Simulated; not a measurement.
# Deforming LuPt$_{3}$

```yaml
crystal:
  lattice:
    - [4.02700, 0.00000, 0.00000]
    - [0.00000, 4.02700, 0.00000]
    - [0.00000, 0.00000, 4.02700]
  atoms:
    - { symbol: Lu, position: [0.00000, 0.00000, 0.00000] }
    - { symbol: Pt, position: [0.00000, 0.50000, 0.50000] }
    - { symbol: Pt, position: [0.50000, 0.00000, 0.50000] }
    - { symbol: Pt, position: [0.50000, 0.50000, 0.00000] }
```

Atom numbers follow the list: Lu1, Pt2, Pt3, Pt4.

The cell comes from COD entry 1523563, which wasn't checked; take it as a given geometry.

Spin polarisation is left out, and whether a magnetic state lies lower isn't shown here.

No spin–orbit coupling, which matters for the heavy atoms here.

Level of theory: DFT, LDA, all-electron LAPW, scalar-relativistic.

Settings: a Γ-centred 8×8×8 k mesh, Fermi–Dirac smearing of 0.03 eV, basis error target 1 meV/atom, no spin polarisation.

The unchanged cell is at -5.43 GPa.

In a metal, stresses and small energies carry noise from the k mesh.

x, y and z are the Cartesian axes of the cell as listed; fractional coordinates follow a strain, and an engineering shear is twice the off-diagonal strain component.

With this change (equal xy, yz and zx engineering shear strains of -2 %), what becomes of the energy and stress?

Energy change +6 meV/atom; stress change (xx, yy, zz, yz, xz, xy) 0.30, 0.30, 0.30, 2.08, 2.08, 2.08 GPa, compression positive.

With this change (equal xy, yz and zx engineering shear strains of -1 %), what becomes of the energy and stress?

Energy change +2 meV/atom; stress change (xx, yy, zz, yz, xz, xy) 0.07, 0.07, 0.07, 1.03, 1.03, 1.03 GPa, compression positive.

With this change (equal xy, yz and zx engineering shear strains of +1 %), what becomes of the energy and stress?

Energy change +1 meV/atom; stress change (xx, yy, zz, yz, xz, xy) 0.07, 0.07, 0.07, -1.03, -1.03, -1.03 GPa, compression positive.

With equal xy, yz and zx engineering shear strains of +2 %: energy change +6 meV/atom; stress change (xx, yy, zz, yz, xz, xy) 0.30, 0.30, 0.30, -2.09, -2.09, -2.09 GPa, compression positive.

Cost: 5 timed runs behind this (inputs of 4 atoms) needed 2.3 to 4.1 min of wall time each (median 2.4 min), on one thread of Arm Neoverse V1 or Intel Xeon Platinum 8488C (Sapphire Rapids). Launch command: `dft run input.yaml --threads 1 --pin off --max-ram 4096MiB --backend cpu --events-out ev --progress --plain --runs-dir out`. The hosts were shared, so the times are rough. The program was a development build.
